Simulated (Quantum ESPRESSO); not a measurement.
# MoPt2 under changes of volume

One of the cells (14.771 Å³/atom); the others are scaled copies at fixed shape and fractional positions:

```
CELL_PARAMETERS angstrom
-1.37400 1.95750 4.11900
1.37400 -1.95750 4.11900
1.37400 1.95750 -4.11900
ATOMIC_POSITIONS crystal
Pt 0.35300 0.35300 0.00000
Pt 0.64700 0.64700 0.00000
Mo 0.00000 0.00000 0.00000
```

```yaml
Program: Quantum ESPRESSO 7.5
Functional: PBEsol
Potentials_or_basis: GBRV 1.5 PBEsol
Cutoff: 612 eV
Density_cutoff: 4898 eV
k_mesh: 12 × 12 × 12
Occupations: fermi-dirac, width 0.05 eV
Spin: no spin polarisation
```

| volume (Å³/atom) | energy over the lowest point (meV/atom) | pressure (GPa) |
| --- | --- | --- |
| 13.885 | 140.05 | 34.7 |
| 14.180 | 83.49 | 25.6 |
| 14.476 | 42.84 | 17.5 |
| 14.771 | ? | ? |
| 15.067 | 2.56 | 3.8 |
| 15.362 | 0.00 | -1.9 |
| 15.658 | 7.48 | -7.1 |

Problem. What does the run at 14.771 Å³/atom give?

Solution. Energy over the lowest point 16.38 meV/atom; pressure 10.3 GPa.

Worked out: A Birch-Murnaghan fit of order 3 (a polynomial in V^(-2/3)) to the other rows has its minimum at 15.29 Å³/atom with B0 = V·E''(V) = 289 GPa and B' = 5.0 at fixed shape and positions, which overstates the stiffness. It gives 16.40 meV/atom at 14.771 Å³/atom, against the run's 16.38, and -dE/dV = 10.8 GPa, against 10.3.

Energies are extrapolated to zero smearing.

Cost: 7 timed runs behind this (PBEsol single point; inputs of 3 atoms) took 3.2 to 3.7 min of wall time each (median 3.4 min), on 2 MPI ranks of AMD EPYC 7R43 (Zen 3). Launch command: `OMP_NUM_THREADS=1 mpirun -n 2 pw.x -nk 2 -in pw.in > pw.out`. The hosts were shared with other jobs.
